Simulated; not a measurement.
Runs of the program on ZrH. The structure is tetragonal, space group P4_2/mmc (No. 131). The conventional cell has a = 3.243 Å, b = 3.243 Å, c = 4.948 Å, α = 90.00°, β = 90.00°, γ = 90.00°. Zr (site symmetry mmm) is surrounded by 4 H at 2.04 Å. H (site symmetry -4m2) is surrounded by 4 Zr at 2.04 Å.

```tsv
level	gap on the mesh (eV)	pressure (GPa)	relaxed volume (Å³/atom)
PBE+D4	none	0.0	12.87
PBE+D3(BJ)	none	0.0	12.65
PBE	none	0.0	13.09
PBE+D3(BJ)-ATM	none	0.0	(a)
```

Alike in all rows: task relaxation of cell and atoms; potentials or basis built-in PAW; no spin polarisation; cell relaxed; k mesh 8 × 8 × 6; cutoff (eV) 420; smearing fermi-dirac 0.05 eV.

Estimate the missing entries.

(a) 12.72.

Caveats: the plane-wave basis is chosen anew once the cell has moved, so the energies of steps on either side of that aren't comparable; pairwise dispersion overbinds metals, which lowers pressure and volume (some runs).

A k mesh can miss the band edges, and the runs leave out spin-orbit coupling on Zr.

A gap of «none» marks a metal or a gap under the smearing width.

Time and hardware: 4 timed runs behind this (inputs of 4 atoms) needed 8.2 to 9.6 s of wall time each, on 2 threads of Arm Neoverse V1. Of these: PBE cell relaxation, 8.2 s; PBE+D4 cell relaxation, 9.6 s. Each time covers all that its run computed. The hosts were shared, so the times are rough. The program was a development build.
